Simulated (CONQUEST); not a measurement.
Crystal: BP.

```
CELL_PARAMETERS angstrom
3.20885 0.00000 0.00000
0.00000 3.20885 0.00000
0.00000 0.00000 4.53800
ATOMIC_POSITIONS crystal
P 0.00000 0.50000 0.25000
P 0.50000 0.00000 0.75000
B 0.00000 0.00000 0.00000
B 0.50000 0.50000 0.50000
```

Program: CONQUEST 1.3. Alike in all runs: task single point; level PBE; no spin polarisation; cell as given; smearing fermi-dirac 0.05 eV.

Task: Order these runs on this cell by their band gap on the k mesh, lowest first.
A. potentials or basis PseudoDojo NC PBE, SZP, grid cutoff 120 Ha; k mesh 6 × 6 × 4
B. potentials or basis PseudoDojo NC PBE, DZP, grid cutoff 120 Ha; k mesh 8 × 8 × 6
C. potentials or basis PseudoDojo NC PBE, DZ, grid cutoff 120 Ha; k mesh 8 × 8 × 6

Result: B (1.23 eV), A (1.49 eV), C (1.98 eV).

Caveats: the basis of atomic orbitals isn't converged, which shifts pressures, moduli and gaps; the atomic basis is small (some runs); the box holds several primitive cells, so bands are folded and the points are those of the box's own zone (some runs); the run breaks the cell's symmetry a little (some runs).

A k mesh can miss the band edges.

Run times: 3 timed runs behind this (PBE single point) took 17 to 81 s of wall time each, on one thread of AMD EPYC 7R13 (Zen 3) or Intel Xeon 6975P-C (Granite Rapids). Launch command: `Conquest`. The hosts were shared, so the times are rough.
